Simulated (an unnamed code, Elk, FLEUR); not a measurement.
**Ta: programs and potentials compared**

```
Ta
1.0
     2.90037    0.00000    0.00000
    -1.45019    2.51180    0.00000
     0.00000    0.00000    5.16627
Ta
2
Direct
  0.33333 0.66667 0.25000
  0.66667 0.33333 0.75000
```

This isn't the form of Ta at room conditions, which is bcc.

Alike in all runs: task band structure; functional LDA; k mesh 11 × 11 × 5; occupations fermi-dirac, width 0.05 eV; no spin polarisation; no spin-orbit coupling. LDA stands for any of its common fits.

| program and potentials | plane-wave cutoff (eV) | notes | band gap (eV) |
| --- | --- | --- | --- |
| unnamed code, all-electron LAPW, scalar-relativistic | - | - | no gap |
| FLEUR, all-electron, FLAPW | - | - | no gap |
| Elk, all-electron APW+lo | - | - | no gap |

None finds a gap.

Differences between rows come from potentials, basis sets and numerical settings, since the functional is the same but for its coding. Runs on potential files found faulty are left out.

Timing: 3 timed runs behind this (inputs of 2 atoms) needed 25 to 65 s of wall time each, on 1 to 2 threads of Arm Neoverse V1 or Arm Neoverse V2. The hosts were shared, so the times are rough. The unnamed code was a development build.
